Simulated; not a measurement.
A plane-wave DFT run (scalar-relativistic PAW potentials unless the input names others): input and command.

```yaml
crystal:
  lattice:
    - [3.7486585159, 0.0, 0.0]
    - [-1.874329258, 3.2464335049, 0.0]
    - [0.0, 0.0, 4.9264500719]
  atoms:
    - { symbol: H, position: [0.33333333, 0.66666667, 0.17649588] }
    - { symbol: H, position: [0.66666667, 0.33333333, 0.67649588] }
    - { symbol: H, position: [0.66666667, 0.33333333, 0.82350412] }
    - { symbol: H, position: [0.33333333, 0.66666667, 0.32350412] }
basis:
  ecutwfc: "400 K"
kpoints:
  mp_grid: { grid: [9, 9, 6] }
hamiltonian:
  xc: pbesol
scf:
  occupations: { method: gaussian, width: 0.02 }
  max_iter: 80
output:
  forces: true
  eigenvalues: true
  stress: true
```

```bash
dft run input.yaml --threads 1 --pin off --max-ram 1331MiB --backend cpu --events-out ev --progress --plain --runs-dir out
```

Task: What is wrong with this input?

Result: The program refuses it, because of a cutoff in the wrong unit (basis.ecutwfc: 420 → "400 K"). With the sound run's settings it is accepted.

Abridged log:
```
Error: inconsistent input (basis.ecutwfc, kpoints): the smallest per-k basis holds n_pw = 0 plane waves (k-point 1, counted from 0 among those solved) but the deck needs at least 3 band(s) per channel, and no run solves more bands than the smallest per-k basis has plane waves; raise basis.ecutwfc until the smallest per-k basis, which caps the automatic band count, holds at least 3 plane waves
```